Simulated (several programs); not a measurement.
# Many methods on one cell: CaZn2Sb2 (P-3m1)

Measured values to be reproduced:
- volume: 25.37 Å³ an atom (from the lattice constants; a; 173 K; “Properties of single crystalline AZn2Sb2 (A=Ca,Eu,Yb)”; 2012; arxiv:1202.4004)

CaZn2Sb2 (started from an entry of an open crystallographic database), relaxed with r2SCAN in the unnamed code, was computed with several methods. The symmetry is P-3m1 (No. 164, trigonal); conventional cell a = 4.441 Å, c = 7.460 Å, 25.48 Å³ an atom. Ca has 6 Sb at 3.21 Å; Zn has 4 Sb at 2.69–2.79 Å; Sb has 4 Zn at 2.69–2.79 Å and 3 Ca at 3.21 Å. (Simulation; spin polarisation is off.)

```cif
data_structure
_symmetry_space_group_name_H-M 'P-3m1'
_symmetry_Int_Tables_number 164
_cell_length_a 4.4410
_cell_length_b 4.4410
_cell_length_c 7.4597
_cell_angle_alpha 90.000
_cell_angle_beta 90.000
_cell_angle_gamma 120.000
_cell_volume 127.41
loop_
_atom_site_label
_atom_site_type_symbol
_atom_site_symmetry_multiplicity
_atom_site_Wyckoff_symbol
_atom_site_fract_x
_atom_site_fract_y
_atom_site_fract_z
_atom_site_occupancy
Ca1 Ca 1 a 0.00000 0.00000 0.00000 1
Zn1 Zn 2 d 0.33333 0.66667 0.63209 1
Sb1 Sb 2 d 0.33333 0.66667 0.25856 1
```

Gaps and times are for a single point on this cell; volume and bulk modulus come from each method's own relaxation or energy curve at fixed shape, which is too stiff where a cell has free coordinates or axes. Times are rough, from shared hosts (AMD EPYC 7R13 Processor; Arm Neoverse V1; NVIDIA H100 80GB HBM3), and each method has its own mesh and cell size. A double dagger marks a value from a curve with shape and coordinates held. A star marks a curve whose lowest point is an end point. PM7 (MOPAC), GFN1-xTB (tblite), GFN2-xTB (tblite) treat a cluster of cells at its zone centre, which samples few k points: where these miss a band edge, the gap comes out too large for that reason alone. Gaps from k meshes are read at a limited set of points (mesh, symmetry points, PBE's band edges), so each method's own least gap may be somewhat smaller. xTB and the PM methods were fitted mostly to molecules, and can miss a solid's gap by electronvolts. Minimal bases can be far off for gaps. Times of the plane-wave rungs are withheld (a dash), since they come from other jobs, hosts and meshes; the meshes of hybrids and Hartree-Fock don't converge their gaps to the digits shown. d marks a direct gap, i an indirect one (no mark: not told apart), a dash a value that wasn't computed or didn't pass its checks.

| method | kind | gap (eV) | own volume (Å³/atom) | bulk modulus (GPa) | atoms computed | processor time |
| --- | --- | --- | --- | --- | --- | --- |
| PBEsol | semilocal | – | 24.76 | – | 5 | – |
| light PBE (260 eV, its own mesh) | light plane-wave | overlap 0.16 | – | – | 5 | 3.7 s |
| GFN1-xTB (tblite) | tight binding | 0.45 | 26.72‡ | 42‡ | cluster | – |
| LDA | semilocal | overlap 0.30 | 23.80 | – | 5 | – |
| PBE | semilocal | overlap 0.19 | 26.12 | 47‡ | 5 | – |
| GFN2-xTB (tblite) | tight binding | 4.73 | – | – | cluster | – |
| PBE/SZV (CP2K) | small basis | 0.60 i | 27.83*‡ | – | 5 | – |
| PBE+SOC | semilocal | overlap 0.33 | – | – | 5 | – |
| r2SCAN | semilocal | 0.14 d | 25.48 | 54‡ | 5 | – |
| PBE/DZVP (CP2K) | small basis | overlap 0.13 | 26.62‡ | 46‡ | 5 | – |
| HSE06 | hybrid | 0.48 d | – | – | 5 | – |
| PBE0 | hybrid | 1.05 d | – | – | 5 | – |
| PM7 (MOPAC) | semi-empirical | 2.44 | – | – | cluster | – |

Against HSE06 (0.48 eV) and with closed or daggered gaps left aside, the nearest gap at the points sampled is that of GFN1-xTB (tblite) (-0.02 eV) and the farthest that of GFN2-xTB (tblite) (+4.26 eV). HSE06 is only a yardstick of convenience, and nearness to it can be luck.

Volumes against r2SCAN's: PBEsol -2.8 %, LDA -6.6 %, PBE +2.5 %.

With PBE the bands overlap or touch, or nearly. Semilocal functionals can close a real gap, so this doesn't show a metal; small gaps of other methods may in turn close between the points read or with spin-orbit coupling, and the solid may be a semimetal.

Comparison with experiment:
- Volume, measured 25.37 Å³ an atom: PBEsol -2.4 %, LDA -6.2 %, PBE +2.9 %, r2SCAN +0.4 %.
The calculations are for a static lattice; samples hold vibrations, temperature and, in optical gaps, excitons. A measured value is shown where most reports agree with it, and only for the quantities listed.

Only the rows marked +SOC include spin-orbit coupling.
